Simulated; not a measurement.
Runs of the program on TePd. The structure is hexagonal, space group P6_3/mmc (No. 194). The conventional cell has a = 4.152 Å, b = 4.152 Å, c = 5.672 Å, α = 90.00°, β = 90.00°, γ = 120.00°. Te (site symmetry -6m2) has 6 Pd at 2.79 Å as nearest neighbours. Around Pd (site symmetry -3m) lie 6 Te at 2.79 Å and 2 Pd at 2.84 Å.

```tsv
task	level	cutoff (eV)	pressure (GPa)	V0 of scaled cells (Å³/atom)	B0 (GPa)
band structure	LDA	237	(a)	-	-
equation of state	LDA	-	-	20.56	126
band structure	r2SCAN	237	3.0	-	-
equation of state	PBEsol	-	-	21.04	(b)
band structure	PBEsol	237	-0.7	-	-
```

Alike in all rows: potentials or basis all-electron LAPW, scalar-relativistic; no spin polarisation; cell as given; k mesh 7 × 7 × 5; smearing fermi-dirac 0.05 eV; basis error allowed 0.002 eV/atom.

Task: Fill in the values left out.

Result: (a) -3.4; (b) 116.

Caveats: the cell was scaled at fixed shape and fractional positions, which overstates the stiffness of a crystal with free parameters, most of all of layers and chains (some runs).

Not every run made on this cell is shown here.

Wall-clock times with 4 atoms in the input: LDA band structure, 28 s; PBEsol band structure, 28 s; r2SCAN band structure, 31 s; LDA equation of state, 95 s; PBEsol equation of state, 99 s. They ran on 2 threads of Arm Neoverse V1. Each time covers all that its run computed. The hosts were shared, so the times are rough. The program was a development build.
